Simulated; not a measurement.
# BaSrO₂: energy over the lattice constants a and c

Aim: map the energy of BaSrO2 (R-3m, No. 166; 4 atoms in the cell) over two coordinates, and find its wells, ridges and stiffness.

Method: DFT PBEsol, scalar-relativistic, plane waves, PAW.

1 further run of the same task is left out (set aside as unsound or not needed).

### Step 1. Starting point

It takes space group R-3m (No. 166, trigonal). Conventional cell: a = 3.821 Å, b = 3.821 Å, c = 18.771 Å, α = 90.00°, β = 90.00°, γ = 120.00°. Ba (site symmetry -3m) has 6 O at 2.77 Å as nearest neighbours. Sr (site symmetry -3m) has 6 O at 2.65 Å as nearest neighbours. Around O (site symmetry 3m) lie 3 Sr at 2.65 Å and 3 Ba at 2.77 Å.

Coordinates:

```cif
data_structure
_symmetry_space_group_name_H-M 'P 1'
_symmetry_Int_Tables_number 1
_cell_length_a 6.6345
_cell_length_b 6.6345
_cell_length_c 6.6345
_cell_angle_alpha 33.474
_cell_angle_beta 33.474
_cell_angle_gamma 33.474
_cell_volume 79.12
loop_
_atom_site_label
_atom_site_type_symbol
_atom_site_fract_x
_atom_site_fract_y
_atom_site_fract_z
_atom_site_occupancy
Ba1 Ba 0.00000 0.00000 0.00000 1
Sr1 Sr 0.50000 0.50000 0.50000 1
O1 O 0.75550 0.75550 0.75550 1
O2 O 0.24450 0.24450 0.24450 1
```

Source of the structure: the Materials Project (structure only).

### Step 2. Probe: one point at the start

Contents of input.yaml:

```yaml
crystal:
  lattice:
    - [1.9105812687, 1.1030746098, 6.2569878754]
    - [-1.9105812687, 1.1030746098, 6.2569878754]
    - [0.0, -2.2061492196, 6.2569878754]
  atoms:
    - { symbol: Ba, position: [0.0, 0.0, 0.0] }
    - { symbol: Sr, position: [0.5, 0.5, 0.5] }
    - { symbol: O, position: [0.755501, 0.755501, 0.755501] }
    - { symbol: O, position: [0.244499, 0.244499, 0.244499] }
basis:
  ecutwfc: 520.0
kpoints:
  mp_grid: { grid: [6, 6, 6] }
hamiltonian:
  xc: pbesol
scf:
  occupations: { method: gaussian, width: 0.1 }
output:
  forces: true
  stress: true
  eigenvalues: true
```

On the command line:

```sh
dft run input.yaml --threads 1 --pin off --max-ram 2048MiB --backend cpu --events-out ev --progress --plain --runs-dir out
```

Standard output (excerpt; [...] marks lines left out):

```text
[...]
SCF converged after 6 iterations
Free energy (F): -10482.073098 eV
[...]
E sigma→0 (E₀):  -10482.073098 eV
Fermi energy:    8.869774 eV
[...]
--- Forces (eV/Å), atoms counted from 1 ---
  atom   1  Ba     0.00000000     0.00000000    -0.00000000
  atom   2  Sr    -0.00000000    -0.00000000     0.00000000
  atom   3  O      0.00000000    -0.00000000    -0.14414290
  atom   4  O     -0.00000000     0.00000000     0.14414290
[...]
--- Stress (GPa, compression-positive) ---
       -4.371382       0.000000      -0.000000
        0.000000      -4.371382       0.000000
       -0.000000       0.000000      -4.205119
  P = ⅓ Tr σ = -4.3160 GPa (-43.160 kbar)
--- Band table (eV; the first three rows and the last of 32) ---
  k-point 0: bands = ["-24.8117", "-17.8026", "-8.3205", "-7.1532", "-6.6493", "-6.6493", "-5.9984", "-2.4457", "-2.3763", "-2.3763", "5.7377", "6.5096", "6.5096", "7.5111", "7.5111", "7.5417", "11.0929", "12.4754", "12.9995", "12.9995"]
[...]
```

Run time: 5 s. Hardware: 1 thread of Arm Neoverse V1, shared host; peak memory 0.38 GiB.

Read-out: pressure -4.3 GPa, largest force 0.14 eV/Å, gap on this mesh 2.58 eV. By this gap the next run takes a mesh of 9×9×9 and a smearing of 0.02 eV.

(Part 1 of 4 ends here.)
